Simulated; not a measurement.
The calculation used an electronic-structure code, DFT PBE, scalar-relativistic, plane waves, PAW. All cells share a 420 eV cutoff and Γ-centred k meshes spaced at most about 0.3 Å⁻¹ (about 0.25 or finer for metals, 2π included). Spin is collinear in cells that carry moments; the others ran without spin or lost their moments.

Each guess is relaxed in cell and atoms at zero pressure, on a coarse mesh first where it starts far from rest and then on a converged one. The steps can't lower the symmetry of the start, but it can rise. Energies are static (0 K, no zero-point motion).

This guess for Cr3B4 (collinear spin from parallel moments) isn't its lowest structure:

```cif
data_structure
_symmetry_space_group_name_H-M 'Cmmm'
_symmetry_Int_Tables_number 65
_cell_length_a 4.7600
_cell_length_b 7.7385
_cell_length_c 4.0953
_cell_angle_alpha 90.000
_cell_angle_beta 90.000
_cell_angle_gamma 90.000
_cell_volume 150.85
loop_
_atom_site_label
_atom_site_type_symbol
_atom_site_symmetry_multiplicity
_atom_site_Wyckoff_symbol
_atom_site_fract_x
_atom_site_fract_y
_atom_site_fract_z
_atom_site_occupancy
Cr1 Cr 4 i 0.50000 0.12787 0.00000 1
Cr2 Cr 2 a 0.00000 0.00000 0.00000 1
B1 B 4 h 0.67744 0.00000 0.50000 1
B2 B 4 f 0.25000 0.25000 0.50000 1
```

Question: Where does the relaxation end?

Answer: Cmmm at 10.8 Å³/atom → Cmmm at 8.4 Å³/atom. Conventional cell: a = 4.867 Å, b = 8.045 Å, c = 3.018 Å. Around Cr on a site of symmetry m2m lie 8 B at 2.07–2.18 Å; around Cr on a site of symmetry mmm lie 4 B at 2.15 Å; B on a site of symmetry 2mm has 1 B at 1.82 Å, 2 B at 2.03 Å and 6 Cr at 2.15–2.18 Å; around B on a site of symmetry 2/m lie 2 B at 2.03 Å and 4 Cr at 2.07 Å.

```cif
data_structure
_symmetry_space_group_name_H-M 'P 1'
_symmetry_Int_Tables_number 1
_cell_length_a 4.7012
_cell_length_b 4.7012
_cell_length_c 3.0181
_cell_angle_alpha 90.000
_cell_angle_beta 90.000
_cell_angle_gamma 117.648
_cell_volume 59.09
loop_
_atom_site_label
_atom_site_type_symbol
_atom_site_fract_x
_atom_site_fract_y
_atom_site_fract_z
_atom_site_occupancy
Cr1 Cr 0.33972 0.66028 0.00000 1
Cr2 Cr 0.66028 0.33972 0.00000 1
Cr3 Cr 0.00000 0.00000 0.00000 1
B1 B 0.68680 0.68680 0.50000 1
B2 B 0.31320 0.31320 0.50000 1
B3 B 0.00000 0.50000 0.50000 1
B4 B 0.50000 0.00000 0.50000 1
```

Question: How far does this end lie above the lowest form of Cr3B4 relaxed in the same way, and what is that form?

Answer: It lies 0.38 eV/atom above the lowest of the 8 forms computed, a structure that the Crystallography Open Database (COD) lists. Space group Immm (No. 71), orthorhombic, a = 2.919 Å, b = 2.938 Å, c = 13.019 Å. Cr on a site of symmetry mm2 is surrounded by 7 B at 2.13–2.27 Å; Cr on a site of symmetry mmm has 12 B at 2.24–2.34 Å; around B on its first site lie 2 B at 1.75 Å and 7 Cr at 2.15–2.34 Å; around B on its second site lie 3 B at 1.73–1.75 Å and 6 Cr at 2.13–2.24 Å. That form has 8.0 Å³/atom and no gap on its mesh, nor has the guess's end. Counting B atoms around Cr (those within 1.25 times the shortest such distance or 1.15 times the sum of covalent radii, 1.27 where that leaves under three; a slash parts the counts of unlike sites), the guess's end has Cr 4/8 and the lowest form has Cr 7/12. The guess's end holds B–B pairs (shortest 1.82 Å); the lowest form holds B–B chains (shortest 1.73 Å).

A magnetic state wasn't ruled out in cells without spin, among them Immm. The magnetic state reached may not be the lowest. Some types were kept out of the candidates beforehand, so the set may lack a known form.
